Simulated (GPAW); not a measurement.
# Sr (Fm-3m) in GPAW: notebook

One crystal, Sr, is run at these levels: PBEsol, PBEsol+D3, PBEsol+D3(BJ), PBEsol+D3(BJ)+ATM, PBEsol+D4; tasks: relaxation of cell and atoms.

Everything below comes from runs of GPAW 26.7.0. Logs are shortened: lines on timing, memory, paths and dates and some standing lists are left out, and cuts for length are marked. The log counts tension as positive stress, the text compression.

### 1 Starting point

Symmetry: Fm-3m, No. 225, cubic system. Conventional cell: a = 6.085 Å, b = 6.085 Å, c = 6.085 Å, α = 90.00°, β = 90.00°, γ = 90.00°. Sr (site symmetry m-3m) is surrounded by 12 Sr at 4.30 Å.

### 2 Relaxation of cell and atoms, PBEsol

run.py reads:

```python
from ase import Atoms
from ase.filters import FrechetCellFilter
from ase.io import write
from ase.optimize import BFGS
from gpaw import GPAW, PW, setup_paths

setup_paths.insert(0, '.')

atoms = Atoms(['Sr'],
              cell=[[0.0, 3.04235, 3.04235],
                    [3.04235, 0.0, 3.04235],
                    [3.04235, 3.04235, 0.0]],
              scaled_positions=[[0.0, 0.0, 0.0]],
              pbc=True)

calc = GPAW(mode=PW(600),
            xc='PBEsol',
            kpts={'size': (8, 8, 8), 'gamma': True},
            occupations={'name': 'fermi-dirac', 'width': 0.05},
            nbands=12,
            convergence={'density': 1e-05, 'forces': 0.0001},
            maxiter=150,
            txt='gpaw.txt')
atoms.calc = calc
opt = BFGS(FrechetCellFilter(atoms), trajectory='relax.traj', logfile='-')
done = opt.run(fmax=0.02, steps=60)
calc.write('gs.gpw')
write('result.traj', atoms)
print('Converged:', done)
print('Cell:', atoms.cell.cellpar().round(4))
print('Volume:', round(atoms.get_volume(), 4))
print(atoms.get_scaled_positions().round(5))
```

Potentials or basis: PAW data sets generated in the run's folder for this functional, pw.

Command:

```console
$ gpaw-setup -f PBEsol Sr
$ OMP_NUM_THREADS=1 python run.py
```

gpaw.txt:

```text
__  _  _
 | _ |_)|_||  |
 |__||  | ||/\| - 26.7.0

Input parameters:
  mode=PW(ecut=600.0),
  convergence={'density': 1e-05, 'forces': 0.0001},
  kpts=MonkhorstPack(size=(8, 8, 8), gamma=True),
  maxiter=150,
  nbands=12,
  occupations=Occupations(name='fermi-dirac', width=0.05),
  xc=XC(name='PBEsol')

Diagonalizing LCAO Hamiltonian
Converting LCAO to pw mode

       Sr

Atoms  # Å, Bohr magnetons
|   | symbol |        x |        y |        z |    initial magnetic moments |
|---|--------|----------|----------|----------|-----------------------------|
| 0 |     Sr | 0.000000 | 0.000000 | 0.000000 | ( 0.0000,  0.0000,  0.0000) |

Unit cell  # Å
| periodic |        x |        y |        z |  lengths |    angles |
|----------|----------|----------|----------|----------|-----------|
|      yes | 0.000000 | 3.042350 | 3.042350 | 4.302533 | 60.000000 |
|      yes | 3.042350 | 0.000000 | 3.042350 | 4.302533 | 60.000000 |
|      yes | 3.042350 | 3.042350 | 0.000000 | 4.302533 | 60.000000 |

Number of symmetries: 48
Symmetry operations  # r_c * U_cc + t_c -> r_c
|    | kind |            matrix            |
|----|------|------------------------------|
|  0 |  σ   |  1, 0, 0,  1, 0,-1,  1,-1, 0 |
|  1 |  C2  |  1, 0, 0,  1,-1, 0,  1, 0,-1 |
|  2 |  E   |  1, 0, 0,  0, 1, 0,  0, 0, 1 |
|  3 |  σ   |  1, 0, 0,  0, 0, 1,  0, 1, 0 |
|  4 |  C4  |  1, 0,-1,  1, 0, 0,  1,-1, 0 |
|  5 |  S6  |  1, 0,-1,  1,-1, 0,  1, 0, 0 |
|  6 |  σ   |  1, 0,-1,  0, 1,-1,  0, 0,-1 |
|  7 |  C3  |  1, 0,-1,  0, 0,-1,  0, 1,-1 |
|  8 |  S6  |  1,-1, 0,  1, 0, 0,  1, 0,-1 |
|  9 |  C4  |  1,-1, 0,  1, 0,-1,  1, 0, 0 |
| 10 |  C3  |  1,-1, 0,  0,-1, 1,  0,-1, 0 |
| 11 |  σ   |  1,-1, 0,  0,-1, 0,  0,-1, 1 |
| 12 |  σ   |  0, 1, 0,  1, 0, 0,  0, 0, 1 |
| 13 |  C4  |  0, 1, 0,  0, 1,-1, -1, 1, 0 |
| 14 |  C3  |  0, 1, 0,  0, 0, 1,  1, 0, 0 |
| 15 |  S6  |  0, 1, 0, -1, 1, 0,  0, 1,-1 |
| 16 |  C2  |  0, 1,-1,  1, 0,-1,  0, 0,-1 |
| 17 |  σ   |  0, 1,-1,  0, 1, 0, -1, 1, 0 |
| 18 |  S4  |  0, 1,-1,  0, 0,-1,  1, 0,-1 |
| 19 |  C4  |  0, 1,-1, -1, 1, 0,  0, 1, 0 |
| 20 |  C3  |  0, 0, 1,  1, 0, 0,  0, 1, 0 |
| 21 |  σ   |  0, 0, 1,  0, 1, 0,  1, 0, 0 |
| 22 |  S6  |  0, 0, 1,  0,-1, 1, -1, 0, 1 |
| 23 |  C4  |  0, 0, 1, -1, 0, 1,  0,-1, 1 |
| 24 |  S4  |  0, 0,-1,  1, 0,-1,  0, 1,-1 |
| 25 |  C3  |  0, 0,-1,  0, 1,-1,  1, 0,-1 |
| 26 |  C2  |  0, 0,-1,  0,-1, 0, -1, 0, 0 |
| 27 |  S6  |  0, 0,-1, -1, 0, 0,  0,-1, 0 |
| 28 |  S4  |  0,-1, 1,  1,-1, 0,  0,-1, 0 |
| 29 |  C4  |  0,-1, 1,  0, 0, 1, -1, 0, 1 |
| 30 |  C2  |  0,-1, 1,  0,-1, 0,  1,-1, 0 |
| 31 |  σ   |  0,-1, 1, -1, 0, 1,  0, 0, 1 |
| 32 |  C3  |  0,-1, 0,  1,-1, 0,  0,-1, 1 |
| 33 |  S6  |  0,-1, 0,  0, 0,-1, -1, 0, 0 |
| 34 |  S4  |  0,-1, 0,  0,-1, 1,  1,-1, 0 |
| 35 |  C2  |  0,-1, 0, -1, 0, 0,  0, 0,-1 |
| 36 |  C2  | -1, 1, 0,  0, 1, 0,  0, 1,-1 |
| 37 |  S6  | -1, 1, 0,  0, 1,-1,  0, 1, 0 |
| 38 |  S4  | -1, 1, 0, -1, 0, 1, -1, 0, 0 |
| 39 |  C3  | -1, 1, 0, -1, 0, 0, -1, 0, 1 |
| 40 |  S6  | -1, 0, 1,  0, 0, 1,  0,-1, 1 |
| 41 |  C2  | -1, 0, 1,  0,-1, 1,  0, 0, 1 |
| 42 |  C3  | -1, 0, 1, -1, 1, 0, -1, 0, 0 |
| 43 |  S4  | -1, 0, 1, -1, 0, 0, -1, 1, 0 |
| 44 |  C2  | -1, 0, 0,  0, 0,-1,  0,-1, 0 |
| 45 |  i   | -1, 0, 0,  0,-1, 0,  0, 0,-1 |
| 46 |  σ   | -1, 0, 0, -1, 1, 0, -1, 0, 1 |
| 47 |  C2  | -1, 0, 0, -1, 0, 1, -1, 1, 0 |
[... 138 lines left out ...]
dipole moment: (-23.943703, -23.943703, -23.943703)  # |e|*Ang

Fermi level: 3.320
Eigenvalues  # (at kpt = [0.000, 0.000, 0.000])
| band index |      eig [eV] | occ [0-2] |
|------------|---------------|-----------|
|          0 |       -33.220 |     2.000 |
|          1 |       -15.141 |     2.000 |
|          2 |       -15.141 |     2.000 |
|          3 |       -15.141 |     2.000 |
|          4 |        -0.284 |     2.000 |
|          5 |         5.667 |     0.000 |
|          6 |         5.667 |     0.000 |
|          7 |         5.667 |     0.000 |
|          8 |         7.099 |     0.000 |
|          9 |         7.099 |     0.000 |
|         10 |        10.284 |     0.000 |
|         11 |        12.278 |     0.000 |

No gap
No difference between direct/indirect transitions

Stress tensor  # eV/Ang^3
|         x |         y |         z |
|-----------|-----------|-----------|
|  0.005323 | -0.000000 | -0.000000 |
| -0.000000 |  0.005323 |  0.000000 |
| -0.000000 |  0.000000 |  0.005323 |

Forces  # eV/Ang
|       x |        y |        z |
|---------|----------|----------|
| 0.00000 | -0.00000 | -0.00000 |  # Sr   0

Interpolating wave functions to new cell

       Sr

Atoms  # Å, Bohr magnetons
|   | symbol |        x |         y |         z |    initial magnetic moments |
|---|--------|----------|-----------|-----------|-----------------------------|
| 0 |     Sr | 0.000000 | -0.000000 | -0.000000 | ( 0.0000,  0.0000,  0.0000) |

Unit cell  # Å
| periodic |        x |        y |        z |  lengths |    angles |
|----------|----------|----------|----------|----------|-----------|
|      yes | 0.000000 | 3.029349 | 3.029349 | 4.284147 | 60.000000 |
|      yes | 3.029349 | 0.000000 | 3.029349 | 4.284147 | 60.000000 |
|      yes | 3.029349 | 3.029349 | 0.000000 | 4.284147 | 60.000000 |

Number of symmetries: 48
Symmetry operations  # r_c * U_cc + t_c -> r_c
|    | kind |            matrix            |
|----|------|------------------------------|
|  0 |  σ   |  1, 0, 0,  1, 0,-1,  1,-1, 0 |
|  1 |  C2  |  1, 0, 0,  1,-1, 0,  1, 0,-1 |
|  2 |  E   |  1, 0, 0,  0, 1, 0,  0, 0, 1 |
|  3 |  σ   |  1, 0, 0,  0, 0, 1,  0, 1, 0 |
|  4 |  C4  |  1, 0,-1,  1, 0, 0,  1,-1, 0 |
|  5 |  S6  |  1, 0,-1,  1,-1, 0,  1, 0, 0 |
|  6 |  σ   |  1, 0,-1,  0, 1,-1,  0, 0,-1 |
|  7 |  C3  |  1, 0,-1,  0, 0,-1,  0, 1,-1 |
|  8 |  S6  |  1,-1, 0,  1, 0, 0,  1, 0,-1 |
|  9 |  C4  |  1,-1, 0,  1, 0,-1,  1, 0, 0 |
| 10 |  C3  |  1,-1, 0,  0,-1, 1,  0,-1, 0 |
| 11 |  σ   |  1,-1, 0,  0,-1, 0,  0,-1, 1 |
| 12 |  σ   |  0, 1, 0,  1, 0, 0,  0, 0, 1 |
| 13 |  C4  |  0, 1, 0,  0, 1,-1, -1, 1, 0 |
| 14 |  C3  |  0, 1, 0,  0, 0, 1,  1, 0, 0 |
| 15 |  S6  |  0, 1, 0, -1, 1, 0,  0, 1,-1 |
| 16 |  C2  |  0, 1,-1,  1, 0,-1,  0, 0,-1 |
| 17 |  σ   |  0, 1,-1,  0, 1, 0, -1, 1, 0 |
| 18 |  S4  |  0, 1,-1,  0, 0,-1,  1, 0,-1 |
| 19 |  C4  |  0, 1,-1, -1, 1, 0,  0, 1, 0 |
| 20 |  C3  |  0, 0, 1,  1, 0, 0,  0, 1, 0 |
| 21 |  σ   |  0, 0, 1,  0, 1, 0,  1, 0, 0 |
| 22 |  S6  |  0, 0, 1,  0,-1, 1, -1, 0, 1 |
| 23 |  C4  |  0, 0, 1, -1, 0, 1,  0,-1, 1 |
| 24 |  S4  |  0, 0,-1,  1, 0,-1,  0, 1,-1 |
| 25 |  C3  |  0, 0,-1,  0, 1,-1,  1, 0,-1 |
| 26 |  C2  |  0, 0,-1,  0,-1, 0, -1, 0, 0 |
| 27 |  S6  |  0, 0,-1, -1, 0, 0,  0,-1, 0 |
| 28 |  S4  |  0,-1, 1,  1,-1, 0,  0,-1, 0 |
| 29 |  C4  |  0,-1, 1,  0, 0, 1, -1, 0, 1 |
| 30 |  C2  |  0,-1, 1,  0,-1, 0,  1,-1, 0 |
| 31 |  σ   |  0,-1, 1, -1, 0, 1,  0, 0, 1 |
| 32 |  C3  |  0,-1, 0,  1,-1, 0,  0,-1, 1 |
| 33 |  S6  |  0,-1, 0,  0, 0,-1, -1, 0, 0 |
| 34 |  S4  |  0,-1, 0,  0,-1, 1,  1,-1, 0 |
| 35 |  C2  |  0,-1, 0, -1, 0, 0,  0, 0,-1 |
| 36 |  C2  | -1, 1, 0,  0, 1, 0,  0, 1,-1 |
| 37 |  S6  | -1, 1, 0,  0, 1,-1,  0, 1, 0 |
| 38 |  S4  | -1, 1, 0, -1, 0, 1, -1, 0, 0 |
| 39 |  C3  | -1, 1, 0, -1, 0, 0, -1, 0, 1 |
| 40 |  S6  | -1, 0, 1,  0, 0, 1,  0,-1, 1 |
| 41 |  C2  | -1, 0, 1,  0,-1, 1,  0, 0, 1 |
| 42 |  C3  | -1, 0, 1, -1, 1, 0, -1, 0, 0 |
| 43 |  S4  | -1, 0, 1, -1, 0, 0, -1, 1, 0 |
| 44 |  C2  | -1, 0, 0,  0, 0,-1,  0,-1, 0 |
| 45 |  i   | -1, 0, 0,  0,-1, 0,  0, 0,-1 |
| 46 |  σ   | -1, 0, 0, -1, 1, 0, -1, 0, 1 |
| 47 |  C2  | -1, 0, 0, -1, 0, 1, -1, 1, 0 |
[... 137 lines left out ...]
dipole moment: (-23.841159, -23.841159, -23.841159)  # |e|*Ang

Fermi level: 3.390
Eigenvalues  # (at kpt = [0.000, 0.000, 0.000])
| band index |      eig [eV] | occ [0-2] |
|------------|---------------|-----------|
|          0 |       -33.127 |     2.000 |
|          1 |       -15.045 |     2.000 |
|          2 |       -15.045 |     2.000 |
|          3 |       -15.045 |     2.000 |
|          4 |        -0.236 |     2.000 |
|          5 |         5.748 |     0.000 |
|          6 |         5.748 |     0.000 |
|          7 |         5.748 |     0.000 |
|          8 |         7.201 |     0.000 |
|          9 |         7.201 |     0.000 |
|         10 |        10.388 |     0.000 |
|         11 |        12.412 |     0.000 |

No gap
No difference between direct/indirect transitions

Stress tensor  # eV/Ang^3
|         x |         y |         z |
|-----------|-----------|-----------|
|  0.004547 | -0.000000 |  0.000000 |
| -0.000000 |  0.004547 | -0.000000 |
|  0.000000 | -0.000000 |  0.004547 |

Forces  # eV/Ang
|        x |        y |       z |
|----------|----------|---------|
| -0.00000 | -0.00000 | 0.00000 |  # Sr   0

Interpolating wave functions to new cell

       Sr

Atoms  # Å, Bohr magnetons
|   | symbol |        x |         y |        z |    initial magnetic moments |
|---|--------|----------|-----------|----------|-----------------------------|
| 0 |     Sr | 0.000000 | -0.000000 | 0.000000 | ( 0.0000,  0.0000,  0.0000) |

Unit cell  # Å
| periodic |         x |         y |        z |  lengths |    angles |
|----------|-----------|-----------|----------|----------|-----------|
|      yes | -0.000000 |  2.960335 | 2.960335 | 4.186546 | 60.000000 |
|      yes |  2.960335 | -0.000000 | 2.960335 | 4.186546 | 60.000000 |
|      yes |  2.960335 |  2.960335 | 0.000000 | 4.186546 | 60.000000 |

Number of symmetries: 48
Symmetry operations  # r_c * U_cc + t_c -> r_c
|    | kind |            matrix            |
|----|------|------------------------------|
|  0 |  σ   |  1, 0, 0,  1, 0,-1,  1,-1, 0 |
|  1 |  C2  |  1, 0, 0,  1,-1, 0,  1, 0,-1 |
|  2 |  E   |  1, 0, 0,  0, 1, 0,  0, 0, 1 |
|  3 |  σ   |  1, 0, 0,  0, 0, 1,  0, 1, 0 |
|  4 |  C4  |  1, 0,-1,  1, 0, 0,  1,-1, 0 |
|  5 |  S6  |  1, 0,-1,  1,-1, 0,  1, 0, 0 |
|  6 |  σ   |  1, 0,-1,  0, 1,-1,  0, 0,-1 |
|  7 |  C3  |  1, 0,-1,  0, 0,-1,  0, 1,-1 |
|  8 |  S6  |  1,-1, 0,  1, 0, 0,  1, 0,-1 |
|  9 |  C4  |  1,-1, 0,  1, 0,-1,  1, 0, 0 |
| 10 |  C3  |  1,-1, 0,  0,-1, 1,  0,-1, 0 |
| 11 |  σ   |  1,-1, 0,  0,-1, 0,  0,-1, 1 |
| 12 |  σ   |  0, 1, 0,  1, 0, 0,  0, 0, 1 |
| 13 |  C4  |  0, 1, 0,  0, 1,-1, -1, 1, 0 |
| 14 |  C3  |  0, 1, 0,  0, 0, 1,  1, 0, 0 |
| 15 |  S6  |  0, 1, 0, -1, 1, 0,  0, 1,-1 |
| 16 |  C2  |  0, 1,-1,  1, 0,-1,  0, 0,-1 |
| 17 |  σ   |  0, 1,-1,  0, 1, 0, -1, 1, 0 |
| 18 |  S4  |  0, 1,-1,  0, 0,-1,  1, 0,-1 |
| 19 |  C4  |  0, 1,-1, -1, 1, 0,  0, 1, 0 |
| 20 |  C3  |  0, 0, 1,  1, 0, 0,  0, 1, 0 |
| 21 |  σ   |  0, 0, 1,  0, 1, 0,  1, 0, 0 |
| 22 |  S6  |  0, 0, 1,  0,-1, 1, -1, 0, 1 |
| 23 |  C4  |  0, 0, 1, -1, 0, 1,  0,-1, 1 |
| 24 |  S4  |  0, 0,-1,  1, 0,-1,  0, 1,-1 |
| 25 |  C3  |  0, 0,-1,  0, 1,-1,  1, 0,-1 |
| 26 |  C2  |  0, 0,-1,  0,-1, 0, -1, 0, 0 |
| 27 |  S6  |  0, 0,-1, -1, 0, 0,  0,-1, 0 |
| 28 |  S4  |  0,-1, 1,  1,-1, 0,  0,-1, 0 |
| 29 |  C4  |  0,-1, 1,  0, 0, 1, -1, 0, 1 |
| 30 |  C2  |  0,-1, 1,  0,-1, 0,  1,-1, 0 |
| 31 |  σ   |  0,-1, 1, -1, 0, 1,  0, 0, 1 |
| 32 |  C3  |  0,-1, 0,  1,-1, 0,  0,-1, 1 |
| 33 |  S6  |  0,-1, 0,  0, 0,-1, -1, 0, 0 |
| 34 |  S4  |  0,-1, 0,  0,-1, 1,  1,-1, 0 |
| 35 |  C2  |  0,-1, 0, -1, 0, 0,  0, 0,-1 |
| 36 |  C2  | -1, 1, 0,  0, 1, 0,  0, 1,-1 |
| 37 |  S6  | -1, 1, 0,  0, 1,-1,  0, 1, 0 |
| 38 |  S4  | -1, 1, 0, -1, 0, 1, -1, 0, 0 |
| 39 |  C3  | -1, 1, 0, -1, 0, 0, -1, 0, 1 |
| 40 |  S6  | -1, 0, 1,  0, 0, 1,  0,-1, 1 |
| 41 |  C2  | -1, 0, 1,  0,-1, 1,  0, 0, 1 |
| 42 |  C3  | -1, 0, 1, -1, 1, 0, -1, 0, 0 |
| 43 |  S4  | -1, 0, 1, -1, 0, 0, -1, 1, 0 |
| 44 |  C2  | -1, 0, 0,  0, 0,-1,  0,-1, 0 |
| 45 |  i   | -1, 0, 0,  0,-1, 0,  0, 0,-1 |
| 46 |  σ   | -1, 0, 0, -1, 1, 0, -1, 0, 1 |
| 47 |  C2  | -1, 0, 0, -1, 0, 1, -1, 1, 0 |
[... 137 lines left out ...]
dipole moment: (-23.296815, -23.296815, -23.296815)  # |e|*Ang

Fermi level: 3.780
Eigenvalues  # (at kpt = [0.000, 0.000, 0.000])
| band index |      eig [eV] | occ [0-2] |
|------------|---------------|-----------|
|          0 |       -32.612 |     2.000 |
|          1 |       -14.519 |     2.000 |
|          2 |       -14.519 |     2.000 |
|          3 |       -14.519 |     2.000 |
|          4 |         0.034 |     2.000 |
|          5 |         6.199 |     0.000 |
|          6 |         6.199 |     0.000 |
|          7 |         6.199 |     0.000 |
|          8 |         7.765 |     0.000 |
|          9 |         7.765 |     0.000 |
|         10 |        10.961 |     0.000 |
|         11 |        13.153 |     0.000 |

No gap
No difference between direct/indirect transitions

Stress tensor  # eV/Ang^3
|         x |         y |         z |
|-----------|-----------|-----------|
| -0.000317 |  0.000000 |  0.000000 |
|  0.000000 | -0.000317 |  0.000000 |
|  0.000000 |  0.000000 | -0.000317 |

Forces  # eV/Ang
|       x |       y |       z |
|---------|---------|---------|
| 0.00000 | 0.00000 | 0.00000 |  # Sr   0

# Writing to gs.gpw (mode='')
```

It took 31 s on 1 thread of Intel Xeon Platinum 8259CL at 2.50GHz (Skylake/Cascade Lake), shared host; peak memory 0.18 GiB.

Results:

* Free energy: -1.8882 eV
* Relaxed volume: 51.89 Å³/atom
* Relaxed cell: a = 4.187 Å, b = 4.187 Å, c = 4.187 Å, α = 60.00°, β = 60.00°, γ = 60.00°
* Space group after relaxing (to 0.05 Å): Fm-3m (No. 225)
* Energy gained by relaxing: 12.4 meV/atom
* Ionic steps: 3
* Pressure after relaxing: 0.1 GPa
* Band gap on the k mesh: none (metal or under the smearing width)

The path:
```
step  energy change (eV)  largest force (eV/Å)  pressure (GPa)  volume (Å³)
   1              0.0000                0.0000           -0.85        56.32
   2             -0.0036                0.0000           -0.73        55.60
   3             -0.0124                0.0000            0.05        51.89
```

Final structure:
```xyz
1
Lattice="0.0000 2.9603 2.9603 2.9603 0.0000 2.9603 2.9603 2.9603 0.0000" Properties=species:S:1:pos:R:3 pbc="T T T"
Sr    0.0000    0.0000    0.0000
```

Levels at points of the mesh, in eV from the Fermi level:
| k point | band 2 | band 3 | band 4 | band 5 | band 6 | band 7 | band 8 |
| --- | --- | --- | --- | --- | --- | --- | --- |
| (0.00, 0.00, 0.00) | -18.30 | -18.30 | -18.30 | -3.75 | 2.42 | 2.42 | 2.42 |
| (0.50, 0.50, 0.00) | -18.53 | -18.39 | -18.39 | -0.68 | 0.32 | 1.17 | 5.12 |
| (0.50, 0.50, 0.50) | -18.54 | -18.33 | -18.33 | -1.15 | 0.14 | 2.25 | 2.25 |

Caveat: the real-space grid changes only in steps as the cell moves.

### 3 Relaxation of cell and atoms, PBEsol+D3

Edit run.py of step 2 so:

```diff
@@ -1,2 +1,3 @@
 from ase import Atoms
+from ase.calculators.mixing import SumCalculator
 from ase.filters import FrechetCellFilter
@@ -4,2 +5,3 @@
 from ase.optimize import BFGS
+from dftd3.ase import DFTD3
 from gpaw import GPAW, PW, setup_paths
@@ -23,3 +25,3 @@
             txt='gpaw.txt')
-atoms.calc = calc
+atoms.calc = SumCalculator([calc, DFTD3(method='pbesol', damping='d3zero')])
 opt = BFGS(FrechetCellFilter(atoms), trajectory='relax.traj', logfile='-')
```

Potentials or basis: PAW data sets generated in the run's folder for this functional, pw.

Command:

```console
$ gpaw-setup -f PBEsol Sr
$ OMP_NUM_THREADS=1 python run.py
```

Wall time 39 s (1 thread of Intel Xeon Platinum 8259CL at 2.50GHz (Skylake/Cascade Lake), shared host); peak memory 0.2 GiB.

It converged, with:

| Quantity | Value |
| --- | --- |
| Free energy | -2.0154 eV |
| Relaxed volume | 51.17 Å³/atom |
| Relaxed cell | a = 4.167 Å, b = 4.167 Å, c = 4.167 Å, α = 60.00°, β = 60.00°, γ = 60.00° |
| Space group after relaxing (to 0.05 Å) | Fm-3m (No. 225) |
| Energy gained by relaxing | 17.2 meV/atom |
| Ionic steps | 4 |
| Pressure after relaxing | 0.0 GPa |
| Band gap on the k mesh | none (metal or under the smearing width) |
| Dispersion energy per atom | -0.128 eV |

Step by step:
```tsv
step	energy change (eV)	largest force (eV/Å)	pressure (GPa)	volume (Å³)
1	0.0000	0.0000	-0.95	56.32
2	-0.0046	0.0000	-0.83	55.52
3	-0.0172	0.0000	0.08	50.82
4	-0.0172	0.0000	-0.01	51.17
```

Final structure:
```cif
data_structure
_symmetry_space_group_name_H-M 'P 1'
_symmetry_Int_Tables_number 1
_cell_length_a 4.1673
_cell_length_b 4.1673
_cell_length_c 4.1673
_cell_angle_alpha 60.000
_cell_angle_beta 60.000
_cell_angle_gamma 60.000
_cell_volume 51.17
loop_
_atom_site_label
_atom_site_type_symbol
_atom_site_fract_x
_atom_site_fract_y
_atom_site_fract_z
_atom_site_occupancy
Sr1 Sr 0.00000 0.00000 0.00000 1
```

Levels at points of the mesh, in eV from the Fermi level:
```
           k point  band 2  band 3  band 4  band 5  band 6  band 7  band 8
(0.00, 0.00, 0.00)  -18.27  -18.27  -18.27   -3.77    2.43    2.43    2.43
(0.50, 0.50, 0.00)  -18.51  -18.36  -18.36   -0.70    0.30    1.20    5.17
(0.50, 0.50, 0.50)  -18.53  -18.31  -18.31   -1.16    0.16    2.26    2.26
```

Caveat: the real-space grid changes only in steps as the cell moves; pairwise dispersion overbinds metals, which lowers pressure and volume.

### 4 Relaxation of cell and atoms, PBEsol+D3(BJ)

Edit run.py of step 3 so:

```diff
@@ -25,3 +25,3 @@
             txt='gpaw.txt')
-atoms.calc = SumCalculator([calc, DFTD3(method='pbesol', damping='d3zero')])
+atoms.calc = SumCalculator([calc, DFTD3(method='pbesol', damping='d3bj')])
 opt = BFGS(FrechetCellFilter(atoms), trajectory='relax.traj', logfile='-')
```

Command:

```console
$ gpaw-setup -f PBEsol Sr
$ OMP_NUM_THREADS=1 python run.py
```

Run time: 41 s. Hardware: 1 thread of Intel Xeon Platinum 8259CL at 2.50GHz (Skylake/Cascade Lake), shared host; peak memory 0.2 GiB.

It converged, with:

| Quantity | Value |
| --- | --- |
| Free energy | -2.1353 eV |
| Relaxed volume | 48.98 Å³/atom |
| Relaxed cell | a = 4.107 Å, b = 4.107 Å, c = 4.107 Å, α = 60.00°, β = 60.00°, γ = 60.00° |
| Space group after relaxing (to 0.05 Å) | Fm-3m (No. 225) |
| Energy gained by relaxing | 39.6 meV/atom |
| Ionic steps | 4 |
| Pressure after relaxing | 0.0 GPa |
| Band gap on the k mesh | none (metal or under the smearing width) |
| Dispersion energy per atom | -0.255 eV |

The path:
```csv
step,energy change (eV),largest force (eV/Å),pressure (GPa),volume (Å³)
1,0.0000,0.0000,-1.51,56.32
2,-0.0113,0.0000,-1.32,55.05
3,-0.0392,0.0000,0.20,48.23
4,-0.0396,0.0000,-0.02,48.98
```

Final structure:
```
Sr
1.0
     0.00000    2.90406    2.90406
     2.90406    0.00000    2.90406
     2.90406    2.90406    0.00000
Sr
1
Direct
  0.00000 0.00000 0.00000
```

Levels at points of the mesh, in eV from the Fermi level:
```csv
k point,band 1,band 2,band 3,band 4,band 5,band 6,band 7,band 8
"(0.00, 0.00, 0.00)",-36.29,-18.18,-18.18,-18.18,-3.84,2.47,2.47,2.47
"(0.50, 0.50, 0.00)",-36.26,-18.46,-18.29,-18.29,-0.76,0.25,1.31,5.35
"(0.50, 0.50, 0.50)",-36.27,-18.48,-18.22,-18.22,-1.19,0.22,2.29,2.29
```

Caveat: the real-space grid changes only in steps as the cell moves; pairwise dispersion overbinds metals, which lowers pressure and volume.

[end of part 1 of 2]
